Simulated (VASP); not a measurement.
Crystal: YbB6.

```xyz
7
Lattice="4.1444 0.0000 0.0000 0.0000 4.1444 0.0000 0.0000 0.0000 4.1444" Properties=species:S:1:pos:R:3 pbc="T T T"
Yb    0.0000    0.0000    0.0000
B     2.0722    2.0722    3.2865
B     2.0722    2.0722    0.8579
B     2.0722    3.2865    2.0722
B     3.2865    2.0722    2.0722
B     2.0722    0.8579    2.0722
B     0.8579    2.0722    2.0722
```

```yaml
Program: VASP 6.6.1
Task: relaxation of cell and atoms
Functional: PBE
Potentials_or_basis: VASP PAW PBE potentials, release 64 (Yb, B)
Cutoff: 600 eV
k_mesh: 5 × 5 × 5
Occupations: fermi-dirac, width 0.05 eV
Spin: collinear spin, ferromagnetic start
Starting_moments: "[1.0, 0.0, 0.0, 0.0, 0.0, 0.0, 0.0] μB"
```

At the start: pressure -1.6 GPa; volume 10.17 Å³/atom.

**Question.** Where does the relaxation end?

**Answer.** Over 11 steps the energy falls by 20.3 meV/atom and the volume is 10.00 Å³/atom (-1.6 %); space group Pm-3m (No. 221, to 0.05 Å); moment 0.00 μB per cell.

The path:
```
step  energy change (eV)  largest force (eV/Å)  pressure (GPa)  volume (Å³)
   1              0.0000                1.6711           -1.60        71.18
   2              0.4360                3.7153           -1.11        70.14
   3             -0.1375                0.0365           -1.78        70.83
   4             -0.1378                0.0024           -1.84        70.84
   5             -0.1418                0.0608            0.58        69.81
   6             -0.1422                0.0450           -0.05        70.06
   7             -0.1422                0.0462            0.08        70.04
   8             -0.1420                0.0747            0.04        69.99
   9             -0.1423                0.0006           -0.41        70.02
  10             -0.1423                0.0103            0.02        70.02
  11             -0.1423                0.0057           -0.02        70.02
```

Final structure:
```
CELL_PARAMETERS angstrom
4.12162 0.00000 0.00000
0.00000 4.12162 0.00000
0.00000 0.00000 4.12162
ATOMIC_POSITIONS crystal
Yb 0.00000 0.00000 0.00000
B 0.50000 0.50000 0.79963
B 0.50000 0.50000 0.20037
B 0.50000 0.79963 0.50000
B 0.79963 0.50000 0.50000
B 0.50000 0.20037 0.50000
B 0.20037 0.50000 0.50000
```

Caveat: without U or exact exchange the f levels are misplaced, which can shift volumes.

The PBE cell relaxation behind this (7 atoms in its input) took 50 min on one MPI rank of AMD EPYC 7R43 (Zen 3). The command was `mpirun -np 1 vasp_std > vasp.out`. The host was shared with other jobs.
